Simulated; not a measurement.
# EuMg2Bi2

Method: PBE, scalar-relativistic; collinear spin; PAW, 420 eV, 8×8×4 k-mesh, Gaussian smearing of 0.05 eV. The datasets are the program's generated set soft_2.

```cif
data_structure
_symmetry_space_group_name_H-M 'P 1'
_symmetry_Int_Tables_number 1
_cell_length_a 4.8356
_cell_length_b 4.8356
_cell_length_c 7.8463
_cell_angle_alpha 90.000
_cell_angle_beta 90.000
_cell_angle_gamma 120.000
_cell_volume 158.89
loop_
_atom_site_label
_atom_site_type_symbol
_atom_site_fract_x
_atom_site_fract_y
_atom_site_fract_z
_atom_site_occupancy
Eu1 Eu 0.00000 0.00000 0.00000 1
Mg1 Mg 0.66667 0.33333 0.62864 1
Mg2 Mg 0.33333 0.66667 0.37136 1
Bi1 Bi 0.66667 0.33333 0.24638 1
Bi2 Bi 0.33333 0.66667 0.75362 1
```

The chain of runs began from a measured cell (COD), expanded in volume.

Magnetic state: ferromagnetic, site spin moments Eu 6.90 μB.

The cell is relaxed to zero pressure at this level.

Path: Γ–M–K–Γ–A–L–H–A | L–M | H–K, with Γ = (0.000, 0.000, 0.000), M = (0.500, 0.000, 0.000), K = (0.333, 0.333, 0.000), A = (0.000, 0.000, 0.500), L = (0.500, 0.000, 0.500), H = (0.333, 0.333, 0.500) in reciprocal vectors of the calculation's cell.

Problem. Is it a metal or an insulator, and if it has a gap, where are the band edges on this path?

Solution. A semimetal or zero-gap crystal: the filled and empty bands only touch or barely overlap.

Levels between -5 and 3 eV from the Fermi level at the path's named points:
```tsv
point	spin	below E_F (eV)	above E_F (eV)
Γ	up	-4.65 -1.86 -1.86 -0.92 -0.92 -0.89 -0.33 -0.27 -0.27 -0.23 -0.22	0.06 0.08 0.08 0.43 1.25 1.49 1.49 2.20 2.20
Γ	down	-4.58 -1.77 -1.77 -0.67 -0.67 -0.60 -0.05	0.33 1.78 2.08 2.08 2.63 2.63
M	up	-4.53 -3.88 -2.83 -2.45 -2.19 -1.84 -0.29 -0.28 -0.27 -0.26 -0.26 -0.23 -0.20 -0.05	1.68 1.77 2.82 2.85
M	down	-4.46 -3.85 -2.72 -2.34 -2.13 -1.73	0.22 1.87 1.98
K	up	-4.00 -4.00 -3.77 -2.46 -2.46 -2.23 -0.30 -0.28 -0.28 -0.26 -0.26 -0.26 -0.24	1.18 2.04 2.04 2.42 2.42 2.46
K	down	-3.97 -3.97 -3.66 -2.36 -2.36 -2.14	1.36 2.44 2.44 2.87 2.87
A	up	-3.70 -2.96 -1.60 -1.60 -1.27 -1.27 -0.32 -0.27 -0.27 -0.23 -0.23 -0.09 -0.09	0.23 1.14 1.35 1.35 2.75
A	down	-3.69 -2.79 -1.47 -1.47 -1.17 -1.17	0.38 1.17 1.87 1.87
L	up	-4.61 -4.33 -2.44 -2.38 -1.58 -1.54 -0.31 -0.28 -0.27 -0.26 -0.25 -0.20 -0.14	0.27 0.85 0.97 1.78 2.40 2.87 2.90
L	down	-4.54 -4.27 -2.36 -2.32 -1.47 -1.42	0.67 0.78 1.24 1.85 2.84
H	up	-4.20 -4.20 -3.17 -3.16 -1.92 -1.92 -0.28 -0.28 -0.28 -0.27 -0.25 -0.25 -0.24	1.06 1.06 2.12 2.73
H	down	-4.15 -4.15 -3.10 -3.02 -1.83 -1.83	1.31 1.31 2.72 2.72
```

Formal charges Eu²⁺, Mg²⁺, Bi³⁻ leave Eu²⁺ with an open 4f⁷ shell. The run still finds no gap: within 0.1 eV of the Fermi level the projected states are 68 % Eu 4f, 16 % Bi 6p, 12 % Eu 5d.

Without a U or exact exchange the f states pile up at the Fermi level, so the metal found here may be the functional's error. For elements this heavy, spin–orbit coupling would shift levels and gaps; it isn't included here. The run wasn't fully tested for a lower electronic state. Site moments are of spin, integrated over atomic spheres.

Run time: the run behind this (5 atoms in its input, 3 SCF iterations) needed 62 s on 4 threads of Arm Neoverse V1, with a peak memory of 1.5 GiB. The command was `dft run input.yaml --threads 4 --pin off --max-ram 7168MiB --backend cpu --events-out ev --progress --plain --runs-dir out`. The host was shared with other jobs. The program was a development build.
